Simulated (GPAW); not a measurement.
Runs of GPAW 26.7.0 on NbC (Niobocarbide). Symmetry: Fm-3m, No. 225, cubic system. The conventional cell has a = 4.469 Å, b = 4.469 Å, c = 4.469 Å, α = 90.00°, β = 90.00°, γ = 90.00°. Nb (site symmetry m-3m) is surrounded by 6 C at 2.23 Å. C (site symmetry m-3m) is surrounded by 6 Nb at 2.23 Å. 

| task | level | potentials or basis | cell | k mesh | smearing | eigensolver | optimizer | fmax | max steps | convergence | gap on the mesh (eV) | pressure (GPa) | relaxed volume (Å³/atom) |
| --- | --- | --- | --- | --- | --- | --- | --- | --- | --- | --- | --- | --- | --- |
| relaxation of cell and atoms | BLYP+D3(BJ) | PAW data sets generated in the run's folder for this functional, pw | relaxed | 10 × 10 × 10 | fermi-dirac 0.05 eV | davidson | FIRE | 0.05 eV/Å | 60 | density=1e-05 forces=0.0001 | none | 0.0 | 10.94 |
| relaxation of cell and atoms | PBE+D4 | GPAW PAW data sets (gpaw-data 1.2.1), pw | relaxed | 10 × 10 × 10 | fermi-dirac 0.05 eV | - | BFGS | 0.02 eV/Å | 100 | density=1e-05 forces=0.0001 | none | 0.0 | (a) |
| single point | LDA | the program's PAW data sets (release 1.2.1) made for this functional, pw | as given | 10 × 10 × 10 | gaussian 0.02 eV | - | - | - | - | - | none | -11.4 | - |
| relaxation of cell and atoms | PBEsol+D3(BJ) | PAW data sets generated in the run's folder for this functional, pw | relaxed to 1 GPa | 10 × 10 × 10 | fermi-dirac 0.05 eV | - | FIRE | 0.05 eV/Å | 60 | density=1e-05 forces=0.0001 | none | 0.6 | - |

Alike in all rows: no spin polarisation; cutoff (eV) 800.

Fill in the values left out.

(a) 11.03.

Caveats: the real-space grid changes only in steps as the cell moves (some runs); pairwise dispersion overbinds metals, which lowers pressure and volume (some runs).

A k mesh can miss the band edges, and the runs leave out spin-orbit coupling on Nb.

A gap of «none» marks a metal or a gap under the smearing width.

Wall-clock times with 2 atoms in the input: LDA single point, 17 s; BLYP+D3(BJ) cell relaxation, 2.1 min; PBE+D4 cell relaxation, 2.6 min; PBEsol+D3(BJ) cell relaxation, 3.3 min. They ran on one thread of Intel Xeon Platinum 8259CL (Skylake/Cascade Lake) or Intel Xeon Platinum 8488C (Sapphire Rapids). The times give a sense of scale, and aren't a controlled comparison. The hosts were shared, so the times are rough.
